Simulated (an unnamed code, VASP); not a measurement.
**One calculation of Sn3Ge, two programs**

The input INCAR:

```
ALGO     = Normal         # electronic algorithm
EDIFF    = 1E-7           # SCF threshold, eV
ENCUT    = 520            # plane-wave cutoff, eV
GGA      = PE             # functional
ISIF     = 2              # what is computed and relaxed
ISMEAR   = -1             # smearing method
LASPH    = T              # aspherical terms in the spheres
LCHARG   = T              # write CHGCAR
LELF     = T              # ELF
LREAL    = F              # projectors in reciprocal space
LVHAR    = T            
LWAVE    = F              # write WAVECAR
NBANDS   = 36             # bands
NELM     = 80             # most SCF steps
PREC     = Accurate       # precision mode
SIGMA    = 0.05           # smearing width, eV
```

KPOINTS

```
k-points
0
Gamma
  6 6 6
```

The input POSCAR:

```
Sn3Ge
1.0
    0.0000000000      3.7088200000      3.7088200000
    3.7088200000      0.0000000000      3.7088200000
    3.7088200000      3.7088200000      0.0000000000
Sn Ge
3 1
Direct
    0.5000000000      0.5000000000      0.5000000000
    0.7500000000      0.7500000000      0.7500000000
    0.2500000000      0.2500000000      0.2500000000
    0.0000000000      0.0000000000      0.0000000000
```

input.yaml

```yaml
crystal:
  lattice:
    - [0.0, 3.70882, 3.70882]
    - [3.70882, 0.0, 3.70882]
    - [3.70882, 3.70882, 0.0]
  atoms:
    - { symbol: Sn, position: [0.5, 0.5, 0.5] }
    - { symbol: Sn, position: [0.75, 0.75, 0.75] }
    - { symbol: Sn, position: [0.25, 0.25, 0.25] }
    - { symbol: Ge, position: [0.0, 0.0, 0.0] }
hamiltonian:
  xc: pbe
  pseudopotentials: { kind: paw }
kpoints:
  mp_grid: { grid: [6, 6, 6] }
scf:
  occupations: { method: fermi_dirac, width: 0.05 }
output:
  forces: true
  stress: true
  eigenvalues: true
```

The cell comes from a database or a generator and needn't be the stable form of this composition.

Alike in both runs: task single point; functional PBE; k mesh 6 × 6 × 6; occupations fermi-dirac, width 0.05 eV; no spin polarisation.

```csv
,VASP,unnamed code
version,VASP 6.6.1,unnamed code
potentials or method,"VASP PAW PBE potentials, release 64 (Sn_d, Ge_d)",unnamed-code PAW
plane-wave cutoff (eV),520,420
valence electrons in the cell,56,56
```

|  | VASP | unnamed code | unnamed code less VASP |
| --- | --- | --- | --- |
| gap on the k mesh at the Fermi level (eV) | none | none | - |
| pressure (GPa) | 0.2 | 0.3 | +0.04 |

A gap of «none» marks a metal or a gap that the smearing closes. With one functional, cell and mesh, what is left measures potentials, basis and numerics.

How long it took:

|  | VASP | unnamed code |
| --- | --- | --- |
| wall time | not given | 4.1 s |
| run on | 1 core | 2 threads |
| processor | Intel Xeon Platinum 8375C (Ice Lake) | Intel Xeon at 2.6 GHz (Ice Lake) |
| launch command | `mpirun -np 1 vasp_std > vasp.out` | `dft run input.yaml --threads 2 --pin off --max-ram 5120MiB --backend cpu --events-out ev --progress --plain --runs-dir out` |

Each run was timed once on a shared host, so it is rough. A run may also have computed things that aren't shown. The unnamed code was a development build. These times show the scale of the cost.
